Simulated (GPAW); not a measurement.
The system is ZrS.

```
CELL_PARAMETERS angstrom
0.00000 2.62500 2.62500
2.62500 0.00000 2.62500
2.62500 2.62500 0.00000
ATOMIC_POSITIONS crystal
Zr 0.00000 0.00000 0.00000
S 0.50000 0.50000 0.50000
```

- Program: GPAW 26.7.0
- Task: single point
- Functional: PBE
- Potentials or basis: GPAW PAW data sets (gpaw-data 1.2.1)
- Cutoff: 600 eV
- Basis: pw
- k mesh: 9 × 9 × 9
- Occupations: fermi-dirac, width 0.05 eV
- Spin: no spin polarisation

On this cell: pressure -2.3 GPa; largest force zero by symmetry; band gap on the k mesh none (metal or under the smearing width).

The same run follows on a disturbed copy (atoms moved at random, drawn with an rms of 0.05 Å):

```xyz
2
Lattice="0.0000 2.6250 2.6250 2.6250 0.0000 2.6250 2.6250 2.6250 0.0000" Properties=species:S:1:pos:R:3 pbc="T T T"
Zr    0.0001   -0.0236    0.0543
S     2.5906    2.6158    2.6113
```

Q: What changes?

A: The energy (extrapolated to zero smearing) moves by +6.7 meV/atom; pressure -1.9 GPa; largest force 0.358 eV/Å; band gap on the k mesh none (metal or under the smearing width).

Forces in eV/Å, atoms in the order of the input:
```
Zr  -0.153  0.063 -0.318
S    0.153 -0.063  0.318
```

Stress tensor (GPa, compression positive):
```
-2.14  0.03 -0.13
 0.03 -2.37  0.05
-0.13  0.05 -1.34
```

Run times: of two timed runs behind this (PBE single point; inputs of 2 atoms), the shorter needed 9.3 s of wall time and the longer 2.9 min, on one thread of Arm Neoverse V1 or Intel Xeon 6975P-C (Granite Rapids). The hosts were shared, so the times are rough.
